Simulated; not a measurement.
EuCd2P2:

```
Eu Cd P
1.0
     4.33973    0.00000    0.00000
    -2.16986    3.75832    0.00000
     0.00000    0.00000    7.13262
Eu Cd P
1 2 2
Cartesian
  0.0000 0.0000 0.0000
  0.0000 2.5055 4.5535
  2.1699 1.2528 2.5791
  0.0000 2.5055 1.7620
  2.1699 1.2528 5.3707
```

The cell is a database's computed one.

```yaml
Program: an electronic-structure code
Task: relaxation of cell and atoms
Functional: PBEsol
Dispersion: D3(BJ)
Potentials_or_basis: built-in PAW
Cutoff: "420 eV (not typed: the program's choice for these potentials)"
k_mesh: 7 × 7 × 4
Occupations: fermi-dirac, width 0.05 eV
Spin: collinear spin, ferromagnetic start
Starting_moments: "[7.0, 0.0, 0.0, 0.0, 0.0] μB"
```

At the start: volume 23.27 Å³/atom.

Problem. Where does the relaxation end?

Solution. It ends after 6 steps and the volume is 21.02 Å³/atom (-9.7 %); space group P-3m1 (No. 164, to 0.05 Å); moment 7.00 μB per cell.

The path:
| step | energy change (eV) | largest force (eV/Å) | volume (Å³) |
| --- | --- | --- | --- |
| 1 | 0.0000 | 0.0555 | 116.33 |
| 2 | -0.2089 | 0.2058 | 103.30 |
| 3 | -0.2227 | 0.0694 | 105.47 |
| 4 | -0.2239 | 0.0123 | 105.21 |
| 5 | -0.2240 | 0.0061 | 105.10 |
| 6 | -0.2206 | 0.0063 | 105.10 |

Final structure:
```
Eu Cd P
1.0
     4.22796    0.00000    0.00000
    -2.11398    3.66152    0.00000
     0.00000    0.00000    6.78924
Eu Cd P
1 2 2
Direct
  0.00000 0.00000 0.00000
  0.33333 0.66667 0.63995
  0.66667 0.33333 0.36005
  0.33333 0.66667 0.23862
  0.66667 0.33333 0.76138
```

Caveat: the plane-wave basis is chosen anew once the cell has moved, so the energies of steps on either side of that aren't comparable; a cell with one magnetic atom can't hold antiferromagnetic order, which such compounds often take; without U or exact exchange the f levels are misplaced, which can close gaps and shift moments and volumes; pairwise dispersion overbinds metals, which lowers pressure and volume; the PAW data sets come from PBE, with cores solved anew for the run's functional, which leaves a small shift of forces and pressure.

Time and hardware: the PBEsol+D3(BJ) cell relaxation behind this (5 atoms in its input) took 29 s on 2 threads of Intel Xeon 6975P-C (Granite Rapids), with a peak memory of 0.69 GiB. Launch command: `dft run input.yaml --threads 2 --pin off --max-ram 5632MiB --backend cpu --events-out ev --progress --plain --runs-dir out`. The host was shared with other jobs. The program was a development build.
